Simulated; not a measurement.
One structure, 3 elements: NaI, KI, CsI

Plane-wave DFT with scalar-relativistic PAW potentials, cutoff 500 eV, Γ-centred meshes chosen by cell and gap, Gaussian smearing with energies taken to zero width. Every cell was relaxed (cell and atoms) in a run of its own, within the symmetry of its start. Functional: r2SCAN.

All members share space group Fm-3m and the same sites; only the element on one set of sites changes (Na, K, Cs). Members needn't be the stable form of their composition. Energies over the elements, where given, are against the elements' standard states in the same functional (H₂, N₂, O₂ and halogens uncorrected, Hg as a solid). The first member:

Space group Fm-3m (No. 225). a = 6.467 Å, b = 6.467 Å, c = 6.467 Å, α = 90.00°, β = 90.00°, γ = 90.00°
| atom | site | symmetry | x | y | z |
| --- | --- | --- | --- | --- | --- |
| Na | 4a | m-3m | 0.0000 | 0.0000 | 0.0000 |
| I | 4b | m-3m | 0.5000 | 0.0000 | 0.0000 |

Question: How do size, gap and binding change down the group?

Answer:
```csv
compound,V (Å³/atom),a (Å),gap on mesh (eV),energy over elements (eV/atom)
NaI,33.80,6.467,4.44,-1.484
KI,44.59,7.092,4.58,-1.710
CsI,58.95,7.784,4.48,-1.775
```

Over the series the volume grows at each step down the group; the gap has no steady trend; binding against the elements strengthens.

Spin-orbit coupling is left out, which matters for the bands of heavy elements.

Cost: 7 timed runs behind this needed 5.4 to 32 s of wall time each (median 11 s), on one thread of Arm Neoverse V1 or Intel Xeon at 2.5 GHz (Skylake/Cascade Lake), where recorded. Some hosts were shared with other jobs. The program was a development build.
